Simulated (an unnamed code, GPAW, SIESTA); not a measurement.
## One calculation of PdRh, 3 ways

```
CELL_PARAMETERS angstrom
1.37921 0.79629 4.49525
-1.37921 0.79629 4.49525
0.00000 -1.59258 4.49525
ATOMIC_POSITIONS crystal
Pd 0.00000 0.00000 0.00000
Rh 0.50000 0.50000 0.50000
```

The cell comes from a database or a generator and needn't be the stable form of this composition.

Alike in all runs: task single point; functional PBEsol; k mesh 11 × 11 × 11; occupations fermi-dirac, width 0.05 eV; no spin polarisation; no spin-orbit coupling. Pressure is positive in compression and, in plane waves, holds the error of the finite cutoff.

```csv
program and potentials,plane-wave cutoff (eV),notes,pressure (GPa)
"GPAW, PAW data sets generated for this functional",600,15.5 valence electrons an atom on average,-10.56
"unnamed code, all-electron LAPW, scalar-relativistic",-,-,-11.74
"SIESTA, files PseudoDojo sr-pbesol-0.4.1-standard, DZP (energy shift 0.003 Ry; two zetas on semicore shells)",-,atomic basis; 17.5 valence electrons an atom on average,-9.76
```

The pressure spans -11.74 (unnamed code, all-electron LAPW, scalar-relativistic) to -9.76 GPa (SIESTA, files PseudoDojo sr-pbesol-0.4.1-standard, DZP (energy shift 0.003 Ry; two zetas on semicore shells)), with all-electron results at -11.74. The cell lies far from this level's equilibrium. Rows in atomic bases carry the error of their basis and grid, which can be large.

The functional is the same throughout but for its coding, so the spread measures potentials, basis and numerics; runs on potential files found faulty are left out.

Wall times with 2 atoms in the input: PBEsol single point in the unnamed code, 48 s on one thread of AMD EPYC 7R43 (Zen 3). The times give a sense of scale. The hosts were shared, so the times are rough. The unnamed code was a development build.
